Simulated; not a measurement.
## BaCd (Pm-3m): electronic heat capacity and spin susceptibility from the density of states

Theory: DFT PBE, scalar-relativistic, plane waves, PAW.

Cutoff 420 eV; k points 10×10×10 on the computed 2-atom cell (Γ-centred); Gaussian smearing, width 0.10 eV; no spin polarisation.

Relaxed cell: Pm-3m, a = 4.264 Å, b = 4.264 Å, c = 4.264 Å, α = 90.00°, β = 90.00°, γ = 90.00°, 2 atoms in the primitive cell. Whether it is the stable form of this composition wasn't checked.

The density of states at the Fermi level is 1.462 states/eV in the cell of 2 atoms (1 formula unit; both spins, tetrahedra on a 15×15×15 mesh).

Q: What Sommerfeld coefficient and Pauli susceptibility does this give?

A: Per formula unit N(E_F) = 1.462 states/eV. γ = (π²/3) k_B² N(E_F) N_A = 2.357 mJ/(mol K²) per state/eV, so γ = 3.4 mJ/(mol K²), a mole of formula units. χ_P = μ_B² N(E_F) N_A = 3.23×10⁻⁵ emu/mol per state/eV gives 4.7×10⁻⁵ emu/mol. This is the bare band result: a measured γ of the same phase is as a rule larger by a factor 1 + λ from phonons and spin fluctuations, the spin part of χ is larger by the Stoner factor, and a measured χ also holds orbital and core terms. N(E_F) at one energy is sensitive to the mesh where the density of states has sharp peaks.

Spin-orbit coupling is left out, which matters for the bands of heavy elements.

Time and hardware: the PBE single point behind this (2 atoms in its input) needed 19 s of wall time on one thread (processor not recorded). The program was a development build.
